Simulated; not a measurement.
**Relaxing palladium (fcc)**

These are results of an electronic-structure code, DFT, PBE, plane waves (420 eV) with PAW, scalar-relativistic, not measurements.

k-point mesh 14×14×14, Fermi-Dirac smearing 0.1 eV, no spin polarisation. Cell and atoms relax.

Starting structure:

```yaml
crystal:
  lattice:
    - [0.0, 1.9449, 1.9449]
    - [1.9449, 0.0, 1.9449]
    - [1.9449, 1.9449, 0.0]
  atoms:
    - { symbol: Pd, position: [0.0, 0.0, 0.0] }
hamiltonian:
  xc: pbe
  pseudopotentials:
    kind: paw
    paw:
      Pd: "pseudopotentials/Pd.paw"
basis:
  ecutwfc: 420
  fft_grid_basis: typed
kpoints:
  mp_grid: { grid: [14, 14, 14], shift: [0, 0, 0] }
magnetization:
  spin_polarized: false
scf:
  occupations: { method: fermi_dirac, width: 0.1 }
relax:
  max_steps: 60
  f_tol: 0.01
  cell: {}
```

Q: The pressure at the start is 8.2 GPa. By how much does the volume change?

A: From 14.71 to 15.37 Å³ per atom, 4.5 %. The final cell has a = 3.947 Å.

Q: How much energy does the relaxation gain?

A: 15.9 meV per atom.

Timing: the PBE relaxation behind this needed 13 s of wall time on one thread (processor not recorded). The program was a development build.
